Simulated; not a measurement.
Starting structure of a cell relaxation (symmetry kept):

```cif
data_structure
_symmetry_space_group_name_H-M 'P 1'
_symmetry_Int_Tables_number 1
_cell_length_a 4.7000
_cell_length_b 4.7000
_cell_length_c 7.8300
_cell_angle_alpha 90.000
_cell_angle_beta 90.000
_cell_angle_gamma 120.000
_cell_volume 149.79
loop_
_atom_site_label
_atom_site_type_symbol
_atom_site_fract_x
_atom_site_fract_y
_atom_site_fract_z
_atom_site_occupancy
Sr1 Sr 0.00000 0.00000 0.00000 1
Mg1 Mg 0.33333 0.66667 0.62860 1
Mg2 Mg 0.66667 0.33333 0.37140 1
Sb1 Sb 0.33333 0.66667 0.25710 1
Sb2 Sb 0.66667 0.33333 0.74290 1
```

All numbers below come from DFT r2SCAN, scalar-relativistic, plane waves, PAW.

Cutoff 500 eV; k points 9×9×4 on the computed 5-atom cell (Γ-centred); Gaussian smearing, width 0.02 eV; no spin polarisation.

Q: What does it relax to?

A: The volume goes up by 0.42 Å³/atom to 30.38 Å³/atom, and the energy falls by 0.9 meV/atom. Final structure:
```cif
data_structure
_symmetry_space_group_name_H-M 'P-3m1'
_symmetry_Int_Tables_number 164
_cell_length_a 4.7226
_cell_length_b 4.7226
_cell_length_c 7.8647
_cell_angle_alpha 90.000
_cell_angle_beta 90.000
_cell_angle_gamma 120.000
_cell_volume 151.91
loop_
_atom_site_label
_atom_site_type_symbol
_atom_site_symmetry_multiplicity
_atom_site_Wyckoff_symbol
_atom_site_fract_x
_atom_site_fract_y
_atom_site_fract_z
_atom_site_occupancy
Sr1 Sr 1 a 0.00000 0.00000 0.00000 1
Mg1 Mg 2 d 0.33333 0.66667 0.62739 1
Sb1 Sb 2 d 0.33333 0.66667 0.25810 1
```

Cost: 1 run of about 1.6 core-minutes, on Intel Xeon Platinum 8488C (Sapphire Rapids) (shared hosts).